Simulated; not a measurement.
## CuCl under compression and expansion

```yaml
crystal:
  lattice:
    - [1.90530, 1.10002, 3.05433]
    - [-1.90530, 1.10002, 3.05433]
    - [0.00000, -2.20005, 3.05433]
  atoms:
    - { symbol: Cu, position: [0.01131, 0.01131, 0.01131] }
    - { symbol: Cl, position: [0.75569, 0.75569, 0.75569] }
```

Structure from Materials Project entry mp-22914 (possibly hypothetical), not relaxed further.

Methods: DFT, r2SCAN, all-electron LAPW, scalar-relativistic; DFT, r2SCAN, PAW with the program's default frozen-core files, scalar-relativistic.

For LAPW: a Γ-centred 10×10×10 k mesh, Fermi–Dirac smearing of 0.03 eV, basis error target 1 meV/atom, no spin polarisation. PAW takes a cutoff of 500 eV at this cell (files made with PBE, cores remade for this functional). The runs share mesh, smearing and spin set-up. Plane-wave (PAW) pressures include the program's estimate of the Pulay term.

The cell above is scaled evenly, with fractional coordinates and shape held.

```
V/V(cell)  V (Å³/atom)  P, LAPW (GPa)  P, PAW (GPa)  gap on the k mesh, LAPW (eV)
   0.9405       18.062           4.01          4.11                          1.09
   0.9700       18.628           1.81          1.90                          1.02
   1.0000       19.204          -0.06          0.02                          0.95
   1.0300       19.781          -1.62         -1.54                          0.89
   1.0600       20.357          -2.91         -2.85                          0.83
```

Task: What do Birch–Murnaghan fits to the pressures give?

Result: LAPW: V0 = 19.18 Å³/atom, B0 = 57 GPa, B0′ = 5.1; PAW: V0 = 19.21 Å³/atom, B0 = 57 GPa, B0′ = 5.1.

PAW's V0 lies 0.14 % from the all-electron value and its B0 -0.3 %. With shape and internal coordinates held, B0 is an upper bound to the relaxed modulus.

Time and hardware: 10 timed runs behind this (inputs of 2 atoms) needed 16 to 60 s of wall time each (median 44 s), on one thread (processor not recorded). Launch command: `dft run input.yaml --threads 1 --pin off --max-ram 2048MiB --backend cpu --events-out ev --progress --plain --runs-dir out`. The program was a development build.
